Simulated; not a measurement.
Crystal: NaH.

```
Na H
1.0
     0.00000    2.44000    2.44000
     2.44000    0.00000    2.44000
     2.44000    2.44000    0.00000
Na H
1 1
Direct
  0.00000 0.00000 0.00000
  0.50000 0.50000 0.50000
```

Base run:

```yaml
Program: an electronic-structure code
Functional: r2SCAN
Potentials_or_basis: all-electron LAPW, scalar-relativistic
Cutoff: 153 eV (chosen from the basis error)
Basis_error_allowed: 0.001 eV/atom
k_mesh: 9 × 9 × 9
Occupations: fermi-dirac, width 0.05 eV
Spin: no spin polarisation
```

Its results: band gap on the k mesh 4.61 eV, indirect (least direct gap 5.30 eV); pressure -1.2 GPa.

**Question.** The run is repeated on the same cell with these changes: functional from r2SCAN to PBE. What comes out?

**Answer.** Band gap on the k mesh 4.01 eV, indirect (least direct gap 4.70 eV); pressure -0.6 GPa.

r2SCAN gives the wider gap, since meta-GGAs in the generalised Kohn-Sham scheme recover part of the derivative discontinuity.

Caveats: the mesh misses the band edges, which the band path finds closer together.

Wall-clock times with 2 atoms in the input: PBE band structure, 3.2 s; r2SCAN band structure, 5.6 s. They ran on one thread of Intel Xeon Platinum 8375C (Ice Lake). This isn't a like-for-like benchmark. The hosts were shared with other jobs. The program was a development build.
